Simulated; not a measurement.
## CuNiAu under changes of volume

One of the cells (13.801 Å³/atom); the others are scaled copies at fixed shape and fractional positions:

```
Au Cu Ni
1.0
     2.74582    0.00000    0.00000
    -1.37291    2.37795    0.00000
     0.00000    0.00000    6.34098
Au Cu Ni
1 1 1
Direct
  0.33333 0.66667 0.99786
  0.00000 0.00000 0.35092
  0.66667 0.33333 0.65122
```

The cell comes from a database or a generator and needn't be the stable form of this composition.

- Program: an electronic-structure code
- Functional: PBE
- Potentials or basis: built-in PAW
- Cutoff: 420 eV (not typed: the program's choice for these potentials)
- k mesh: 11 × 11 × 4
- Occupations: fermi-dirac, width 0.05 eV
- Spin: collinear spin, ferromagnetic start
- Starting moments: [0.0, 0.6, 1.0] μB

```csv
volume (Å³/atom),energy over the lowest point (meV/atom),pressure (GPa),largest force (eV/Å)
12.973,33.69,12.8,0.087
13.249,15.66,8.4,0.069
13.525,4.70,4.5,0.051
13.801,0.00,1.1,0.033
14.077,?,?,?
14.353,6.49,-4.5,0.022
14.629,16.53,-6.8,0.033
```

**Question.** What does the run at 14.077 Å³/atom give?

**Answer.** Energy over the lowest point 0.81 meV/atom; pressure -1.9 GPa; largest force 0.024 eV/Å.

Worked out: A Birch-Murnaghan fit of order 3 (a polynomial in V^(-2/3)) to the other rows has its minimum at 13.89 Å³/atom with B0 = V·E''(V) = 155 GPa and B' = 5.2 at fixed shape and positions, which overstates the stiffness. It gives 0.80 meV/atom at 14.077 Å³/atom, against the run's 0.81, and -dE/dV = -1.9 GPa, against -1.9.

Energies are extrapolated to zero smearing.

Caveats: the starting moments weren't kept.

Cost: 7 timed runs behind this (PBE single point; inputs of 3 atoms) took 30 to 84 s of wall time each (median 34 s), on 2 threads of Intel Xeon at 2.5 GHz (Skylake/Cascade Lake). Launch command: `dft run input.yaml --threads 2 --pin off --max-ram 5120MiB --backend cpu --events-out ev --progress --plain --runs-dir out`. The hosts were shared, and the program was a development build.
